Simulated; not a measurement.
## Bands of NbRu

```
Nb Ru
1.0
     3.00000    0.00000    0.00000
     0.00000    3.00000    0.00000
     0.00000    0.00000    3.38000
Nb Ru
1 1
Cartesian
  0.0000 0.0000 0.0000
  1.5000 1.5000 1.6900
```

Atoms are numbered in the order listed.

The geometry is COD entry 1538200, unchecked; take it as a test cell.

Spin polarisation is left out, and whether a magnetic state lies lower isn't shown here.

Level of theory: DFT, PBE, all-electron LAPW, scalar-relativistic.

Sampling and basis: a Γ-centred 11×11×10 k mesh, Fermi–Dirac smearing of 0.05 eV, basis error target 0.5 meV/atom, no spin polarisation.

Points in fractions of the reciprocal vectors of this cell: Γ (0, 0, 0), X (0, 0.5, 0), M (0.5, 0.5, 0), Z (0, 0, 0.5), R (0, 0.5, 0.5), A (0.5, 0.5, 0.5). The path joins them by straight lines in the order Γ–X–M–Γ–Z–R–A–Z–X; legs that retrace an earlier one aren't tabulated. Energies are in eV from the Fermi level.

Q: Is there a gap?

A: none: with an odd electron count and no spin polarisation the bands can't all be full, a metal in this set-up (spin order or a larger cell could open a gap).

Q: List the levels between -14 and 2.5 eV at the symmetry points.

A: 
Γ: -7.50, -5.94, -5.68, -2.38 (×2), -1.37, 0.23, 1.72
X: -4.01, -3.71, -3.55, -2.53, -2.16, -1.87, -1.13, -0.95, 0.24, 1.94, 2.16
M: -5.92, -5.69, -4.68 (×2), 0.52, 1.31, 2.13 (×2)
Z: -4.56, -4.35, -3.97, -2.67, -1.66 (×2), -0.68, 0.20, 0.60 (×2)
R: -5.75, -5.51, -3.43, -3.41, -0.89, 0.75, 0.76, 1.13, 1.33
A: -3.70, -3.31, -3.17 (×2), -2.57 (×2), -0.27, 0.56

The run behind this (2 atoms in its input) took 33 s (wall time) on one thread (processor not recorded). Launch command: `dft run input.yaml --threads 1 --pin off --max-ram 2048MiB --backend cpu --events-out ev --progress --plain --runs-dir out`. The program was a development build.
